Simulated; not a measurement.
A plane-wave DFT run (scalar-relativistic PAW potentials unless the input names others): input and command.

```yaml
crystal:
  lattice:
    - [4.6332671542, 0.0, 0.0]
    - [-2.3166335771, 4.012527058, 0.0]
    - [0.0, 0.0, 7.60243218]
  atoms:
    - { symbol: Cd, position: [0.3333333333, 0.6666666667, 0.00036456] }
    - { symbol: Cd, position: [0.6666666667, 0.3333333333, 0.50036456] }
    - { symbol: Te, position: [0.3333333333, 0.6666666667, 0.37463544] }
    - { symbol: Te, position: [0.6666666667, 0.3333333333, 0.87463544] }
basis:
  ecutwfc: "51.4 Ry"
kpoints:
  mp_grid: { grid: [9, 9, 4] }
hamiltonian:
  xc: pbe
scf:
  occupations: { method: gaussian, width: 0.02 }
output:
  forces: true
  eigenvalues: true
  stress: true
```

```bash
dft run input.yaml --threads 1 --pin off --max-ram 2560MiB --backend cpu --events-out ev --progress --plain --runs-dir out
```

Abridged log:
```
Pseudopotentials: kind: paw
Pseudopotential: Cd, paw, valence charge 20, recommended cutoff 420 eV (normal)
Pseudopotential: Te, paw, valence charge 16, recommended cutoff 420 eV (normal)
Functional definition: PBE
Crystal: 4 atoms, lattice volume = 141.338 Å³
Basis set: ecut = 699.33262652 eV, 5913 PW (Γ), exchange–correlation on 80×80×144 points (8 copies of the dense FFT grid, shifted against one another)
Bands: 44, of which v1, the nominal top of the filled ones, is band 36 counted from 1 (35 counted from 0)
Symmetry: 12 space group operations
Space group: P63mc (ITA 186), of the structure as read, at distance tolerance 5.2e-5 Å
k-points: 36 of 324 (time reversal used)
Initial density: superposition of atomic densities (neutral atoms: chi_scale 0, normalization atom), corrected by the library's trained network
Initial wavefunctions: pseudopotential atomic-orbital guess
Functional: x = pbe(κ = 0.804, μ = 0.21951497), c = pbe(β = 0.06672455)
SCF iter   1: F=—  HF=-30470.660257 eV  |F-HF|=—  |Δ(HF+E_count)|=         —  Δρ=1.37e-3  dr2=6.39e-3  ethr=1.77e-3  ⟨swp⟩=7.7  Hψ=6549  notcnv=0  defer=1
SCF iter   2: F=—  HF=-30470.659452 eV  |F-HF|=—  |Δ(HF+E_count)|=   8.06e-4  Δρ=8.23e-4  dr2=2.14e-3  ethr=8.88e-6  ⟨swp⟩=2.2  Hψ=2724  notcnv=0  defer=94
SCF iter   3: F=—  HF=-30470.659290 eV  |F-HF|=—  |Δ(HF+E_count)|=   1.61e-4  Δρ=3.85e-4  dr2=1.66e-4  ethr=2.97e-6  ⟨swp⟩=2.0  Hψ=2332  notcnv=0  defer=58
automatic band count: iteration 3 solves 43 bands in place of 44: the levels show a gap, and the empty bands left out lie too high to hold charge; the band table lists the bands solved (type scf.n_extra_bands for more)
SCF iter   4: F=—  HF=-30470.659270 eV  |F-HF|=—  |Δ(HF+E_count)|=   2.07e-5  Δρ=1.16e-4  dr2=3.35e-5  ethr=2.31e-7  ⟨swp⟩=2.0  Hψ=2658  notcnv=0  defer=58
SCF iter   5: F=—  HF=-30470.659342 eV  |F-HF|=—  |Δ(HF+E_count)|=   7.20e-5  Δρ=5.38e-5  dr2=6.80e-6  ethr=4.65e-8  ⟨swp⟩=2.2  Hψ=2201  notcnv=0  defer=58
SCF iter   6: F=—  HF=-30470.659349 eV  |F-HF|=—  |Δ(HF+E_count)|=   6.93e-6  Δρ=1.42e-5  dr2=5.18e-7  ethr=9.44e-9  ⟨swp⟩=2.0  Hψ=2138  notcnv=0  defer=58
SCF iter   7: F=-30470.659350 eV  HF=-30470.659349 eV  |F-HF|=5.34e-8  |Δ(HF+E_count)|=   8.53e-7  Δρ=5.85e-6  dr2=5.83e-8  ethr=1.39e-10  ⟨swp⟩=10.1  Hψ=7344  notcnv=0
SCF 1 converged in 7 iterations: F = -30470.659350 eV  dr2 = 5.83e-8
SCF converged after 7 iterations
Free energy (F): -30470.659350 eV
Harris-Foulkes:  -30470.659349 eV  (|F-HF|=5.34e-8)
Internal energy: -30470.659350 eV  (E = F + TS)
E sigma→0 (E₀):  -30470.659350 eV
Fermi energy:    7.304092 eV
--- Forces (eV/Å), atoms counted from 1 ---
  atom   1  Cd     0.00000000     0.00000000    -0.00091795
  atom   2  Cd     0.00000000     0.00000000    -0.00091795
  atom   3  Te     0.00000000     0.00000000     0.00092049
  atom   4  Te     0.00000000     0.00000000     0.00092049
--- Stress (GPa, compression-positive) ---
        0.962676       0.000000       0.000000
        0.000000       0.962676       0.000000
        0.000000       0.000000       0.970906
  P = ⅓ Tr σ = 0.9654 GPa (9.654 kbar)
```

Apart from outputs, empty bands and the relaxation, which only the reference makes, the input differs from a reference run on usual settings in basis.ecutwfc: 420 → "51.4 Ry". The reference, at the same geometry, ended its own course with pressure 0.97 GPa, largest force 0.001 eV/Å, gap on the mesh 0.69 eV. This run converged in 7 SCF iterations with an energy at zero smearing 1.69 meV/atom below the reference's, pressure 0.97 GPa, largest force 0.001 eV/Å, gap on the mesh 0.69 eV.

The run took 28 s on 1 thread of AMD EPYC 7R32 (Zen 2) (shared host), peak memory 0.7 GiB.